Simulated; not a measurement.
# LiMg: what symmetry allows forces and stress to be

```yaml
crystal:
  lattice:
    - [5.27050, -1.68679, 0.06261]
    - [5.27050, 1.68679, 0.06261]
    - [-2.07443, 0.00000, 4.22447]
  atoms:
    - { symbol: Li, position: [0.37194, 0.37194, 0.64426] }
    - { symbol: Li, position: [0.62806, 0.62806, 0.35574] }
    - { symbol: Mg, position: [0.11717, 0.11717, 0.88052] }
    - { symbol: Mg, position: [0.88283, 0.88283, 0.11948] }
```

The calculation used DFT PBEsol, scalar-relativistic, plane waves, PAW.

Cutoff 420 eV; k points 14×14×10 on the computed 4-atom cell (Γ-centred); Gaussian smearing, width 0.10 eV; no spin polarisation.

This distorted cell has space group C2/m, with 4 operations.

Without a calculation: in which directions can each atom feel a force?

A force must be left unchanged by every operation that keeps its atom in place, so it lies in the space that those operations leave fixed. Atoms that the group maps onto each other feel forces of one size.
| atom | site symmetry | operations at the site | equivalent to atom | allowed force (Cartesian) |
| --- | --- | --- | --- | --- |
| Li1 | m | 2 | 1 | in the plane normal to (0.00, 1.00, 0.00) |
| Li2 | m | 2 | 1 | in the plane normal to (0.00, 1.00, 0.00) |
| Mg3 | m | 2 | 3 | in the plane normal to (0.00, 1.00, 0.00) |
| Mg4 | m | 2 | 3 | in the plane normal to (0.00, 1.00, 0.00) |

That leaves 4 independent force components of 12. A relaxation in this cell that keeps the symmetry moves the atoms in these directions alone.

And the stress tensor?

It must be invariant under the point group, which leaves 4 independent components: yz, xy vanish.

Do the computed values obey this?

Yes. Forces (eV/Å):
```
Li1  0.036  0.000 -0.438
Li2 -0.036  0.000  0.438
Mg3  0.231  0.000 -0.392
Mg4 -0.231  0.000  0.392
```

Stress (GPa, compression positive, xx yy zz yz xz xy): 2.08 2.27 2.27 0.00 -0.56 0.00. The program imposes the same operations on density, forces and stress, so this confirms the analysis and is no independent test of the calculation.

The PBEsol single point behind this (4 atoms in its input) needed 19 s on one thread (processor not recorded). The program was a development build.
